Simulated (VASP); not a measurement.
# CaIrO3 under changes of volume

One of the cells (11.564 Å³/atom); the others are scaled copies at fixed shape and fractional positions:

```
Ir Ca O
1.0
     1.58372   -4.96718    0.00000
     1.58372    4.96718    0.00000
     0.00000    0.00000    7.35026
Ir Ca O
2 2 6
Cartesian
  0.0000 0.0000 0.0000
  0.0000 0.0000 3.6751
  1.5837 -2.4856 1.8376
  1.5837 2.4856 5.5127
  1.5837 -1.2676 4.0463
  1.5837 1.2676 0.3712
  1.5837 1.2676 3.3039
  1.5837 -1.2676 6.9791
  1.5837 4.2161 1.8376
  1.5837 -4.2161 5.5127
```

| Property | Result |
| --- | --- |
| Program | VASP 6.6.1 |
| Functional | PBEsol |
| Potentials or basis | VASP PAW PBE potentials, release 64 (Ir, Ca_sv, O) |
| Cutoff | 520 eV |
| k mesh | 9 × 9 × 4 |
| Occupations | fermi-dirac, width 0.05 eV |
| Spin | no spin polarisation |

```tsv
volume (Å³/atom)	energy over the lowest point (meV/atom)	pressure (GPa)	largest force (eV/Å)
10.657	20.98	12.6	0.503
10.884	?	?	?
11.111	0.00	2.2	0.172
11.564	5.52	-6.1	0.380
11.791	16.47	-9.6	0.553
12.018	32.09	-12.7	0.710
```

Problem. What does the run at 10.884 Å³/atom give?

Solution. Energy over the lowest point 6.79 meV/atom; pressure 7.1 GPa; largest force 0.254 eV/Å.

Worked out: A Birch-Murnaghan fit of order 3 (a polynomial in V^(-2/3)) to the other rows has its minimum at 11.23 Å³/atom with B0 = V·E''(V) = 217 GPa and B' = 4.7 at fixed shape and positions, which overstates the stiffness. It gives 6.78 meV/atom at 10.884 Å³/atom, against the run's 6.79, and -dE/dV = 7.3 GPa, against 7.1.

Energies are extrapolated to zero smearing.

Caveats: the PAW data sets were made with another functional, which shifts forces and pressure a little.

Cost: 6 timed runs behind this (PBEsol equation of state; inputs of 10 atoms) took 1.9 to 2.3 min of wall time each (median 2.2 min), on 4 MPI ranks of AMD EPYC 9R45 (Zen 5). Launch command: `mpirun -np 4 vasp_std > vasp.out`. The hosts were shared with other jobs.
